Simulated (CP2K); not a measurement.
A run of CP2K 2026.2 is set up as follows.

File namgf3_bands.inp:

```
&GLOBAL
  PROJECT namgf3_bands
  RUN_TYPE ENERGY_FORCE
  PRINT_LEVEL LOW
&END GLOBAL
&FORCE_EVAL
  METHOD QS
  STRESS_TENSOR ANALYTICAL
  &DFT
    BASIS_SET_FILE_NAME BASIS_MOLOPT_UZH
    POTENTIAL_FILE_NAME POTENTIAL_UZH
    &MGRID
      CUTOFF 1400
      REL_CUTOFF 60
      NGRIDS 5
    &END MGRID
    &QS
      METHOD GPW
      EPS_DEFAULT 1.0E-10
    &END QS
    &KPOINTS
      SCHEME MONKHORST-PACK 7 7 7
      GAMMA_CENTERED T
      SYMMETRY T
      SYMMETRY_BACKEND SPGLIB
    &END KPOINTS
    &SCF
      SCF_GUESS ATOMIC
      EPS_SCF 1.0E-6
      MAX_SCF 100
      ADDED_MOS 16
      CHOLESKY OFF
      EPS_EIGVAL 1.0E-7
      &DIAGONALIZATION ON
        ALGORITHM STANDARD
      &END DIAGONALIZATION
      &MIXING ON
        METHOD BROYDEN_MIXING
        ALPHA 0.4
        BETA 1.5
        NBUFFER 8
      &END MIXING
      &SMEAR ON
        METHOD FERMI_DIRAC
        ELECTRONIC_TEMPERATURE [K] 580.226
      &END SMEAR
    &END SCF
    &XC
      &XC_FUNCTIONAL
        &GGA_X_PBE_SOL
        &END GGA_X_PBE_SOL
        &GGA_C_PBE_SOL
        &END GGA_C_PBE_SOL
      &END XC_FUNCTIONAL
    &END XC
    &PRINT
      &KPOINTS ON
      &END KPOINTS
      &MULLIKEN ON
      &END MULLIKEN
      &MO ON
        ENERGIES T
        OCCUPATION_NUMBERS T
        &EACH
          QS_SCF 0
        &END EACH
        ADD_LAST NUMERIC
      &END MO
      &BAND_STRUCTURE
        FILE_NAME bands.bs
        ADDED_MOS 6
        &KPOINT_SET
          UNITS B_VECTOR
          NPOINTS 6
          SPECIAL_POINT GAMMA 0.00000000 0.00000000 0.00000000
          SPECIAL_POINT X 0.00000000 0.50000000 0.00000000
          SPECIAL_POINT M 0.50000000 0.50000000 0.00000000
          SPECIAL_POINT GAMMA 0.00000000 0.00000000 0.00000000
          SPECIAL_POINT R 0.50000000 0.50000000 0.50000000
          SPECIAL_POINT X 0.00000000 0.50000000 0.00000000
        &END KPOINT_SET
        &KPOINT_SET
          UNITS B_VECTOR
          NPOINTS 6
          SPECIAL_POINT M 0.50000000 0.50000000 0.00000000
          SPECIAL_POINT R 0.50000000 0.50000000 0.50000000
        &END KPOINT_SET
      &END BAND_STRUCTURE
    &END PRINT
  &END DFT
  &SUBSYS
    &CELL
      A 3.9508390000 0.0000000000 0.0000000000
      B 0.0000000000 3.9508390000 0.0000000000
      C 0.0000000000 0.0000000000 3.9508390000
      PERIODIC XYZ
    &END CELL
    &COORD
      Mg  1.9754195000 1.9754195000 1.9754195000
      Na  0.0000000000 0.0000000000 0.0000000000
      F   0.0000000000 1.9754195000 1.9754195000
      F   1.9754195000 0.0000000000 1.9754195000
      F   1.9754195000 1.9754195000 0.0000000000
    &END COORD
    &KIND Mg
      BASIS_SET TZVP-MOLOPT-PBE-GTH-q10
      POTENTIAL GTH-PBE-q10
    &END KIND
    &KIND Na
      BASIS_SET TZVP-MOLOPT-PBE-GTH-q9
      POTENTIAL GTH-PBE-q9
    &END KIND
    &KIND F
      BASIS_SET TZVP-MOLOPT-PBE-GTH-q7
      POTENTIAL GTH-PBE-q7
    &END KIND
    &PRINT
      &ATOMIC_COORDINATES ON
      &END ATOMIC_COORDINATES
      &CELL ON
      &END CELL
    &END PRINT
  &END SUBSYS
  &PRINT
    &FORCES ON
    &END FORCES
    &STRESS_TENSOR ON
    &END STRESS_TENSOR
  &END PRINT
&END FORCE_EVAL
```

Potentials or basis: POTENTIAL_UZH Mg GTH-PBE-q10, Na GTH-PBE-q9, F GTH-PBE-q7; TZVP-MOLOPT-PBE-GTH basis.

Command:

```bash
$ OMP_NUM_THREADS=1 mpirun -n 3 cp2k.psmp -i namgf3_bands.inp -o namgf3_bands.out
```

Estimate the pressure.

-0.5 GPa.

Predict the band gap on the k mesh.

5.83 eV, indirect (least direct gap 6.26 eV).

Estimate the band gap along the path.

5.80 eV, indirect (least direct gap 6.26 eV).

What does it give for the Mulliken charges?

Mg +1.46; Na +0.88; F -0.78 e.

Levels at the corners of the path, in eV from the valence-band top:
```
point  band 16  band 17  band 18  band 19  band 20  band 21  band 22  band 23  band 24  band 25
    Γ    -0.64    -0.64    -0.47    -0.47    -0.47     5.80    13.75    15.34    15.34    15.34
    X    -1.01    -1.01    -0.84    -0.53    -0.53     8.81     9.15    15.63    15.63    15.65
    M    -1.22    -1.18    -1.00    -1.00    -0.01    10.63    10.99    10.99    12.80    15.97
    Γ    -0.64    -0.64    -0.47    -0.47    -0.47     5.80    13.75    15.34    15.34    15.34
    R    -1.17    -1.17     0.00     0.00     0.00    11.30    13.12    13.12    13.12    13.51
    X    -1.01    -1.01    -0.84    -0.53    -0.53     8.81     9.15    15.63    15.63    15.65
    M    -1.22    -1.18    -1.00    -1.00    -0.01    10.63    10.99    10.99    12.80    15.97
    R    -1.17    -1.17     0.00     0.00     0.00    11.30    13.12    13.12    13.12    13.51
```

Caveat: the potentials were made for another functional, which shifts forces and pressure; the basis of atomic orbitals isn't converged, which shifts pressures, moduli and gaps. Expect the measured gap to be larger: semilocal functionals such as PBEsol lack the derivative discontinuity.

Run time: the PBEsol band structure behind this (5 atoms in its input) took 36 s of wall time on 3 MPI ranks of Intel Xeon Platinum 8375C (Ice Lake). The host was shared with other jobs.
